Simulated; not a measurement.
# Strain response of Ni2Ge

Theory: DFT PBE, scalar-relativistic, plane waves, PAW. Settings: 420 eV cutoff, 12×12×8 k-mesh, Gaussian smearing of 0.10 eV, no spin polarisation.

Reference structure (relaxed):

```
CELL_PARAMETERS angstrom
4.02754 0.00000 0.00000
-2.01377 3.48795 0.00000
0.00000 0.00000 5.10109
ATOMIC_POSITIONS crystal
Ni 0.66667 0.33333 0.25000
Ni 0.33333 0.66667 0.75000
Ni 0.00000 0.00000 0.00000
Ni 0.00000 0.00000 0.50000
Ge 0.66667 0.33333 0.75000
Ge 0.33333 0.66667 0.25000
```

Deformation: biaxial strain in the a-b plane, with the length and tilt of c and the atoms relaxed, all within the symmetry that the strain leaves. Energies are extrapolated to zero smearing.

```
strain (%)  ΔE (meV/atom) a (Å) b (Å) c (Å)
      -3.0           27.7  3.907  3.907  5.237
      -2.0           12.0  3.947  3.947  5.186
      -1.0            2.9  3.987  3.987  5.141
      +0.0            0.0  4.028  4.028  5.101
      +1.0            2.8  4.068  4.068  5.066
      +2.0           11.0  4.108  4.108  5.035
      +3.0           24.1  4.148  4.148  5.007
```

Q: What stiffness (1/V) d²E/dε² at zero strain does a cubic fit over all points give?

A: A cubic fit gives (1/V) d²E/dε² = 772 GPa at zero strain (twice the biaxial modulus).

Q: How does the free axis c answer a small strain?

A: Between the innermost points its strain is -0.73 times the applied one.

Wall times with 6 atoms in the input, where recorded: PBE single point, 22 s on one thread of Intel Xeon Platinum 8259CL (Skylake/Cascade Lake); PBE cell relaxation (6 runs), 2.7 to 3.5 min each on one thread of Arm Neoverse N1. The times give a sense of scale, and aren't a controlled comparison. The hosts were shared, and the program was a development build.
